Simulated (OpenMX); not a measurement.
# BiTe (P1) in OpenMX: convergence with ElectronicTemperature

Aim: find how far ElectronicTemperature must go before the results for BiTe settle, at LDA. This setting moves, with any that are tied to it; all else stays.

Program: OpenMX 3.8.5. These are calculated values, not measurements. Logs are shortened: lines on timing, memory, paths and dates and some standing lists are left out, and cuts for length are marked.

### 1 The cell of the first run

The typed cell holds 2 atoms: a = 4.339 Å, b = 4.339 Å, c = 4.339 Å, α = 67.88°, β = 67.88°, γ = 67.88°.

The cell comes from a database or a generator and needn't be the stable form of this composition.

The cell isn't the ideal one: atoms moved at random, drawn with an rms of 0.05 Å.

### 2 With ElectronicTemperature 3000 K

Contents of BiTe.dat:

```
System.CurrrentDirectory             ./
System.Name                          BiTe
DATA.PATH                            ./DFT_DATA13
level.of.stdout                      1
level.of.fileout                     0
Species.Number                       2
<Definition.of.Atomic.Species
  Bi  Bi8.0-s3p2d2           Bi_CA13
  Te  Te7.0-s3p2d2           Te_CA13
Definition.of.Atomic.Species>

Atoms.Number                         2
Atoms.SpeciesAndCoordinates.Unit     FRAC
<Atoms.SpeciesAndCoordinates
    1  Bi    0.4936270000    0.4966500000    0.4944110000   7.500  7.500
    2  Te    0.0028000000   -0.0053220000    0.0235970000   8.000  8.000
Atoms.SpeciesAndCoordinates>

Atoms.UnitVectors.Unit               Ang
<Atoms.UnitVectors
     2.4227077728    1.3987509848    3.3172919545
    -2.4227077728    1.3987509848    3.3172919545
     0.0000000000   -2.7975019696    3.3172919545
Atoms.UnitVectors>

scf.XcType                           LDA
scf.SpinPolarization                 off
scf.ElectronicTemperature            3000.0
scf.energycutoff                     500.0
scf.maxIter                          100
scf.EigenvalueSolver                 band
scf.Kgrid                            5 5 5
scf.Mixing.Type                      rmm-diisk
scf.Init.Mixing.Weight               0.05
scf.Min.Mixing.Weight                0.001
scf.Max.Mixing.Weight                0.3
scf.Mixing.History                   25
scf.Mixing.StartPulay                8
scf.criterion                        1.0e-8
scf.stress.tensor                    on
MD.Type                              nomd
```

Potentials or basis: OpenMX 2013 LDA set, Bi8.0-s3p2d2, Te7.0-s3p2d2, grid cutoff 500 Ry.

Started as:

```sh
openmx BiTe.dat -nt 1 > BiTe.std
```

BiTe.out:

```text
Required cutoff energy (Ryd) for 3D-grids = 500.0000
      Used cutoff energy (Ryd) for 3D-grids = 539.0575, 539.0575, 539.0575
  Num. of grids of a-, b-, and c-axes = 54, 54, 54

  Num.Grid1.    54
  Num.Grid2.    54
  Num.Grid3.    54

  Cell_Volume =    455.169225330166 (Bohr^3)
  GridVol     =      0.002890624049 (Bohr^3)
  Cell vectors (bohr) of the grid cell (gtv)
    gtv_a =  0.084782478537,  0.048949186806,  0.116088385521
    gtv_b = -0.084782478537,  0.048949186806,  0.116088385521
    gtv_c =  0.000000000000, -0.097898373612,  0.116088385521
    |gtv_a| =  0.151857185568
    |gtv_b| =  0.151857185568
    |gtv_c| =  0.151857185568

***********************************************************

***********************************************************
                  SCF history at MD= 1
***********************************************************

   SCF=   1  NormRD=  1.000000000000  Uele= -28.644581783884
   SCF=   2  NormRD=  0.435040442370  Uele= -28.676065376079
   SCF=   3  NormRD=  0.398424635638  Uele= -28.710264261067
   SCF=   4  NormRD=  0.243307764543  Uele= -28.865665564172
   SCF=   5  NormRD=  0.156027931768  Uele= -28.969489775391
   SCF=   6  NormRD=  0.101555070988  Uele= -29.035121547272
   SCF=   7  NormRD=  0.066745571395  Uele= -29.075741521328
   SCF=   8  NormRD=  0.044269031342  Uele= -29.100681129979
   SCF=   9  NormRD=  0.002869605023  Uele= -29.141362255727
   SCF=  10  NormRD=  0.000941572237  Uele= -29.139861439862
   SCF=  11  NormRD=  0.000170798458  Uele= -29.140126221336
   SCF=  12  NormRD=  0.000033380479  Uele= -29.140062429916
   SCF=  13  NormRD=  0.000003365923  Uele= -29.140060859138
   SCF=  14  NormRD=  0.000000541638  Uele= -29.140060340772
   SCF=  15  NormRD=  0.000000050659  Uele= -29.140060259380
   SCF=  16  NormRD=  0.000000006609  Uele= -29.140060266074

***********************************************************
        Total energy (Hartree) at MD = 1
***********************************************************

  Uele.        -29.140060266074

  Ukin.        102.359419647230
  UH0.       -1665.150936397628
  UH1.           0.002742528886
  Una.         -82.404448792720
  Unl.         -22.108540282814
  Uxc0.        -15.650291477991
  Uxc1.        -15.650291477991
  Ucore.      1523.911042949141
  Uhub.          0.000000000000
  Ucs.           0.000000000000
  Uzs.           0.000000000000
  Uzo.           0.000000000000
  Uef.           0.000000000000
  UvdW           0.000000000000
[... 122 lines left out ...]
   [... 14 higher levels ...]

***********************************************************
                   Mulliken populations
***********************************************************

  Total spin moment (muB)   0.000000000

                    Up spin      Down spin     Sum           Diff
      1   Bi      7.229119111  7.229119111  14.458238222   0.000000000
      2   Te      8.270880889  8.270880889  16.541761778   0.000000000

 Sum of MulP: up   =    15.50000 down          =    15.50000
              total=    31.00000 ideal(neutral)=    31.00000

  Decomposed Mulliken populations

    1   Bi          Up spin      Down spin     Sum           Diff
            multiple
  s           0    0.952266234  0.952266234   1.904532468   0.000000000
   sum over m      0.952266234  0.952266234   1.904532468   0.000000000
  s           1    0.034052187  0.034052187   0.068104373   0.000000000
   sum over m      0.034052187  0.034052187   0.068104373   0.000000000
  s           2   -0.004092147 -0.004092147  -0.008184293   0.000000000
   sum over m     -0.004092147 -0.004092147  -0.008184293   0.000000000
   sum over m+mul  0.982226274  0.982226274   1.964452548   0.000000000
  px          0    0.359325260  0.359325260   0.718650520   0.000000000
  py          0    0.363617732  0.363617732   0.727235464   0.000000000
  pz          0    0.408556601  0.408556601   0.817113202   0.000000000
   sum over m      1.131499593  1.131499593   2.262999185   0.000000000
  px          1   -0.011942101 -0.011942101  -0.023884202   0.000000000
  py          1   -0.012019560 -0.012019560  -0.024039119   0.000000000
  pz          1   -0.008980601 -0.008980601  -0.017961202   0.000000000
   sum over m     -0.032942262 -0.032942262  -0.065884523   0.000000000
   sum over m+mul  1.098557331  1.098557331   2.197114662   0.000000000
  d3z^2-r^2   0    1.000203548  1.000203548   2.000407096   0.000000000
  dx^2-y^2    0    1.000295451  1.000295451   2.000590902   0.000000000
  dxy         0    1.000315861  1.000315861   2.000631722   0.000000000
  dxz         0    1.000616804  1.000616804   2.001233609   0.000000000
  dyz         0    1.000581274  1.000581274   2.001162549   0.000000000
   sum over m      5.002012939  5.002012939  10.004025879   0.000000000
  d3z^2-r^2   1    0.026099135  0.026099135   0.052198271   0.000000000
  dx^2-y^2    1    0.024905453  0.024905453   0.049810907   0.000000000
  dxy         1    0.024979436  0.024979436   0.049958872   0.000000000
  dxz         1    0.035245648  0.035245648   0.070491296   0.000000000
  dyz         1    0.035092894  0.035092894   0.070185788   0.000000000
   sum over m      0.146322567  0.146322567   0.292645133   0.000000000
   sum over m+mul  5.148335506  5.148335506  10.296671012   0.000000000

    2   Te          Up spin      Down spin     Sum           Diff
            multiple
  s           0    0.990775038  0.990775038   1.981550076   0.000000000
   sum over m      0.990775038  0.990775038   1.981550076   0.000000000
  s           1   -0.004068868 -0.004068868  -0.008137736   0.000000000
   sum over m     -0.004068868 -0.004068868  -0.008137736   0.000000000
  s           2   -0.007504753 -0.007504753  -0.015009506   0.000000000
   sum over m     -0.007504753 -0.007504753  -0.015009506   0.000000000
   sum over m+mul  0.979201417  0.979201417   1.958402834   0.000000000
  px          0    0.676323257  0.676323257   1.352646514   0.000000000
  py          0    0.680966930  0.680966930   1.361933860   0.000000000
  pz          0    0.729149126  0.729149126   1.458298253   0.000000000
   sum over m      2.086439314  2.086439314   4.172878627   0.000000000
  px          1   -0.000486395 -0.000486395  -0.000972791   0.000000000
  py          1   -0.000372091 -0.000372091  -0.000744183   0.000000000
  pz          1   -0.000418198 -0.000418198  -0.000836397   0.000000000
   sum over m     -0.001276685 -0.001276685  -0.002553370   0.000000000
   sum over m+mul  2.085162629  2.085162629   4.170325257   0.000000000
  d3z^2-r^2   0    1.000230821  1.000230821   2.000461642   0.000000000
  dx^2-y^2    0    1.000365818  1.000365818   2.000731637   0.000000000
  dxy         0    1.000369904  1.000369904   2.000739809   0.000000000
  dxz         0    1.000301224  1.000301224   2.000602447   0.000000000
  dyz         0    1.000298338  1.000298338   2.000596676   0.000000000
   sum over m      5.001566105  5.001566105  10.003132210   0.000000000
  d3z^2-r^2   1    0.027110411  0.027110411   0.054220821   0.000000000
  dx^2-y^2    1    0.046280349  0.046280349   0.092560698   0.000000000
  dxy         1    0.045701008  0.045701008   0.091402015   0.000000000
  dxz         1    0.042795587  0.042795587   0.085591175   0.000000000
  dyz         1    0.043063384  0.043063384   0.086126767   0.000000000
   sum over m      0.204950738  0.204950738   0.409901477   0.000000000
   sum over m+mul  5.206516843  5.206516843  10.413033687   0.000000000

***********************************************************
       xyz-coordinates (Ang) and forces (Hartree/Bohr)
***********************************************************

<coordinates.forces
  2
    1    Bi    -0.00732   0.00204   4.92514   0.001585273766 -0.003998637414  0.005813361563
    2    Te    -2.40303   1.32921   3.38720  -0.001491132972  0.003797515237 -0.005435460611
coordinates.forces>

***********************************************************
       Fractional coordinates of the final structure
***********************************************************

     1     Bi     0.49362700000000   0.49665000000000   0.49441100000000
     2     Te     0.00280000000000   0.99467800000000   0.02359700000000
```

BiTe.std:

```text
*******************************************************
 Welcome to OpenMX   Ver. 3.8.5
 Copyright (C), 2002-2014, T. Ozaki
 OpenMX comes with ABSOLUTELY NO WARRANTY.
 This is free software, and you are welcome to
 redistribute it under the constitution of the GNU-GPL.
*******************************************************
[... 217 lines left out ...]
  Uzs   =       0.000000000000
  Uzo   =       0.000000000000
  Uef   =       0.000000000000
  UvdW  =       0.000000000000
  Utot  =    -174.691303303886

*******************************************************
             MD or geometry opt. at MD = 1
*******************************************************

outputting data on grids to files...

The calculation was normally finished.
```

It took 95 s on 1 thread of Intel Xeon Platinum 8488C (Sapphire Rapids), shared host; peak memory 1.2 GiB.

Results:

- Free energy: -4753.8608 eV
- Pressure: -1.0 GPa
- Largest force: 0.372 eV/Å
- Band gap on the k mesh: none (metal or under the smearing width)
- Mulliken charges: Bi +0.54; Te -0.54 e

### 3 With ElectronicTemperature 2000 K

Changes to BiTe.dat since step 2:

```diff
@@ -27,3 +27,3 @@
 scf.SpinPolarization                 off
-scf.ElectronicTemperature            3000.0
+scf.ElectronicTemperature            2000.0
 scf.energycutoff                     500.0
```

Potentials or basis: OpenMX 2013 LDA set, Bi8.0-s3p2d2, Te7.0-s3p2d2, grid cutoff 500 Ry.

Started as:

```sh
openmx BiTe.dat -nt 1 > BiTe.std
```

Wall time 96 s (1 thread of Intel Xeon Platinum 8488C (Sapphire Rapids), shared host); peak memory 1.2 GiB.

What came out:

```yaml
Free_energy: -4753.7838 eV
Pressure: -1.2 GPa
Largest_force: 0.393 eV/Å
Band_gap_on_the_k_mesh: none (metal or under the smearing width)
Mulliken_charges: Bi +0.54; Te -0.54 e
```

### 4 With ElectronicTemperature 1200 K

Changes to BiTe.dat since step 3:

```diff
@@ -27,3 +27,3 @@
 scf.SpinPolarization                 off
-scf.ElectronicTemperature            2000.0
+scf.ElectronicTemperature            1200.0
 scf.energycutoff                     500.0
```

Started as:

```sh
openmx BiTe.dat -nt 1 > BiTe.std
```

Wall time 96 s (1 thread of Intel Xeon Platinum 8488C (Sapphire Rapids), shared host); peak memory 1.2 GiB.

Results:

```yaml
Free_energy: -4753.7420 eV
Pressure: -1.4 GPa
Largest_force: 0.410 eV/Å
Band_gap_on_the_k_mesh: none (metal or under the smearing width)
Mulliken_charges: Bi +0.54; Te -0.54 e
```

### 5 With ElectronicTemperature 800 K

Changes to BiTe.dat since step 4:

```diff
@@ -27,3 +27,3 @@
 scf.SpinPolarization                 off
-scf.ElectronicTemperature            1200.0
+scf.ElectronicTemperature            800.0
 scf.energycutoff                     500.0
```

Started as:

```sh
openmx BiTe.dat -nt 1 > BiTe.std
```

Run time: 96 s. Hardware: 1 thread of Intel Xeon Platinum 8488C (Sapphire Rapids), shared host; peak memory 1.2 GiB.

What came out:

* Free energy: -4753.7286 eV
* Pressure: -1.4 GPa
* Largest force: 0.415 eV/Å
* Band gap on the k mesh: none (metal or under the smearing width)
* Mulliken charges: Bi +0.54; Te -0.54 e

### 6 With ElectronicTemperature 500 K

Changes to BiTe.dat since step 5:

```diff
@@ -27,3 +27,3 @@
 scf.SpinPolarization                 off
-scf.ElectronicTemperature            800.0
+scf.ElectronicTemperature            500.0
 scf.energycutoff                     500.0
```

Potentials or basis: OpenMX 2013 LDA set, Bi8.0-s3p2d2, Te7.0-s3p2d2, grid cutoff 500 Ry.

Started as:

```sh
openmx BiTe.dat -nt 1 > BiTe.std
```

It took 95 s on 1 thread of Intel Xeon Platinum 8488C (Sapphire Rapids), shared host; peak memory 1.2 GiB.

What came out:

* Free energy: -4753.7212 eV
* Pressure: -1.4 GPa
* Largest force: 0.414 eV/Å
* Band gap on the k mesh: none (metal or under the smearing width)
* Mulliken charges: Bi +0.54; Te -0.54 e

### 7 With ElectronicTemperature 300 K

Changes to BiTe.dat since step 6:

```diff
@@ -27,3 +27,3 @@
 scf.SpinPolarization                 off
-scf.ElectronicTemperature            500.0
+scf.ElectronicTemperature            300.0
 scf.energycutoff                     500.0
```

Started as:

```sh
openmx BiTe.dat -nt 1 > BiTe.std
```

Run time: 98 s. Hardware: 1 thread of Intel Xeon Platinum 8488C (Sapphire Rapids), shared host; peak memory 1.2 GiB.

What came out:

* Free energy: -4753.7171 eV
* Pressure: -1.4 GPa
* Largest force: 0.410 eV/Å
* Band gap on the k mesh: none (metal or under the smearing width)
* Mulliken charges: Bi +0.54; Te -0.54 e

### 8 With ElectronicTemperature 150 K

Changes to BiTe.dat since step 7:

```diff
@@ -27,3 +27,3 @@
 scf.SpinPolarization                 off
-scf.ElectronicTemperature            300.0
+scf.ElectronicTemperature            150.0
 scf.energycutoff                     500.0
```

Started as:

```sh
openmx BiTe.dat -nt 1 > BiTe.std
```

It took 95 s on 1 thread of Intel Xeon Platinum 8488C (Sapphire Rapids), shared host; peak memory 1.2 GiB.

What came out:

- Free energy: -4753.7147 eV
- Pressure: -1.4 GPa
- Largest force: 0.404 eV/Å
- Band gap on the k mesh: none (metal or under the smearing width)
- Mulliken charges: Bi +0.54; Te -0.54 e

### 9 With ElectronicTemperature 75 K

Changes to BiTe.dat since step 8:

```diff
@@ -27,3 +27,3 @@
 scf.SpinPolarization                 off
-scf.ElectronicTemperature            150.0
+scf.ElectronicTemperature            75.0
 scf.energycutoff                     500.0
```

Potentials or basis: OpenMX 2013 LDA set, Bi8.0-s3p2d2, Te7.0-s3p2d2, grid cutoff 500 Ry.

Started as:

```sh
openmx BiTe.dat -nt 1 > BiTe.std
```

It took 94 s on 1 thread of Intel Xeon Platinum 8488C (Sapphire Rapids), shared host; peak memory 1.2 GiB.

It converged, with:

```yaml
Free_energy: -4753.7137 eV
Pressure: -1.4 GPa
Largest_force: 0.400 eV/Å
Band_gap_on_the_k_mesh: none (metal or under the smearing width)
Mulliken_charges: Bi +0.54; Te -0.54 e
```

### 10 The series at a glance

```csv
ElectronicTemperature,"energy less the tightest run, at zero smearing (meV/atom)",pressure (GPa),largest force (eV/Å),SCF cycles,CPU time (s),peak memory (GiB)
3000 K,-6.68,-1.00,0.372,16,95,1.2
2000 K,-3.26,-1.22,0.393,16,96,1.2
1200 K,-2.45,-1.37,0.410,16,96,1.2
800 K,-2.05,-1.42,0.415,16,96,1.2
500 K,-1.20,-1.43,0.414,16,95,1.2
300 K,-0.56,-1.42,0.410,17,98,1.2
150 K,-0.15,-1.40,0.404,16,95,1.2
75 K,0.00,-1.39,0.400,16,94,1.2
```

Against the tightest run, the energy stays within 1 meV/atom from 300 K on; the pressure stays within 0.1 GPa from 1200 K on; the largest force stays within 0.005 eV/Å from 150 K on. The tightest run that finished is the yardstick and may itself not be fully converged.

Caveats: spin-orbit coupling is left out, which moves the levels of the heavy elements; the basis of atomic orbitals isn't converged, which shifts pressures, moduli and gaps.
